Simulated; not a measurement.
**Pa: one input, then a changed one**

The cell is COD entry 1537782, as deposited and not checked against the literature; nothing was relaxed.

First run: DFT, PBE, all-electron LAPW, scalar-relativistic.

```yaml
crystal:
  lattice:
    - [-1.97, 1.97, 1.622]
    - [1.97, -1.97, 1.622]
    - [1.97, 1.97, -1.622]
  atoms:
    - { symbol: Pa, position: [0.0, 0.0, 0.0] }
kpoints:
  mp_grid: { grid: [13, 13, 13] }
scf:
  occupations: { method: fermi_dirac, width: 0.05 }
hamiltonian:
  xc: pbe
  pseudopotentials: { kind: all_electron, lapw: { basis_error: 0.03 } }
output:
  forces: true
  stress: true
  eigenvalues: true
```

Result: converged; pressure -1.36 GPa; 10 SCF iterations.

Semilocal functionals without a Hubbard term describe localised f shells poorly; where the shell is localised, the real material differs.

No spin–orbit coupling, which matters for the heavy atoms here.

The input is then changed:

```diff
@@ -5,9 +5,9 @@
     - [1.97, 1.97, -1.622]
   atoms:
-    - { symbol: Pa, position: [0.0, 0.0, 0.0] }
+    - { symbol: Pa, position: [0.0, 0.0, 0.0], spin: 1.0 }
 kpoints:
   mp_grid: { grid: [13, 13, 13] }
 scf:
-  occupations: { method: fermi_dirac, width: 0.05 }
+  occupations: { method: tetrahedron_uncorrected }
 hamiltonian:
   xc: pbe
@@ -17,3 +17,6 @@
   stress: true
   eigenvalues: true
+magnetization:
+  spin_polarized: true
+accuracy: high
```

(1) What does the second run give?

## Answers

(1) It converged; pressure -1.02 GPa; moment 0.00 μB; 17 SCF iterations.

Of two timed runs behind this, the shorter took 5.4 s of wall time and the longer 17 s, on one thread of AMD EPYC 9R45 (Zen 5). Launch command: `dft run input.yaml --threads 1 --pin off --max-ram 2048MiB --backend cpu --events-out ev --progress --plain --runs-dir out`. The hosts were shared, so the times are rough. The program was a development build.
